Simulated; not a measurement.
**Several inputs for MgBr2 with an Mg vacancy**

Cell: a supercell of MgBr2 (CdI2 type, P-3m1) built from a computed structure from the Materials Project (it need not be an observed phase), with all atoms left at the host's positions.

Space group P-3m1 (No. 164); a = 11.5724, c = 12.8038 Å, γ = 120.00°.

```
site  Wyckoff  site symmetry       x       y       z
 Mg1       1b           -3m.  0.0000  0.0000  0.5000
 Mg2       6g            .2.  0.0000  0.3333  0.0000
 Mg3       6h            .2.  0.0000  0.3333  0.5000
Mg10       2d            3m.  0.3333  0.6667  0.0000
Mg11       2d            3m.  0.3333  0.6667  0.5000
Br18       6i            .m.  0.1111  0.2222  0.1167
Br19       6i            .m.  0.1111  0.2222  0.6167
Br20       6i            .m.  0.1111  0.5556  0.1167
Br21       6i            .m.  0.1111  0.5556  0.6167
Br24       6i            .m.  0.4444  0.2222  0.1167
Br25       6i            .m.  0.4444  0.2222  0.6167
```

One atom of each set is listed.

Reference run. Method: Kohn–Sham DFT, PBE, plane waves and PAW, scalar-relativistic, 420 eV cutoff, Γ-centred 2×2×2 k-points, Fermi–Dirac smearing 0.01 eV, cell charge -2.

It gives V_zz (10²¹ V/m²) Br18 -17.88 (η 0.21), Mg2 0.44 (η 0.06), among others. Each of these runs changes the input as listed (caps on SCF iterations aside):

A. basis.ecutwfc: not typed → 200 eV; scf.initial_density.chi_scale: not typed → 0.3
B. hamiltonian.pseudopotentials: {kind: paw} → {kind: nc}; basis.xc_grid: not typed → 4

(1) Which of these changes matter for the gradients?

## Answers

(1) 

```tsv
run	Br18 V_zz (η)	Mg2 V_zz (η)	largest change of a gradient tensor, all atoms	note
A	-17.73 (0.21)	0.41 (0.09)	0.16	converged; cutoff below the recommended one
B	–	–	–	refused: output.efg without hamiltonian.pseudopotentials.kind: paw|paw_fr|all_electron or hamiltonian.pseudopotentials.kind: all_electron — the all-electron EFG reconstruction …
```

Run A moves a gradient tensor by up to 0.16, on Br18 (V_zz from -17.88 to -17.73); against its own size the tensor moves most on Mg2 among sites above 0.3 (by 0.03, V_zz from 0.44 to 0.41).

In run A the shift comes from basis.ecutwfc: the other keys steer the path to self-consistency or leave the density as it is.

On the reference run: The defect repeats with the cell of 53 atoms, so it feels its images: sites between two images don't show the values beside a lone defect, and zeros or small values of η there can come from the images' arrangement. Br and Mg carry a gradient in the pure host already, so the values there aren't the defect's effect alone. A uniform background compensates the cell's charge. The neighbours have not yet relaxed around the defect (largest force 0.86 eV/Å), so a real crystal will differ.
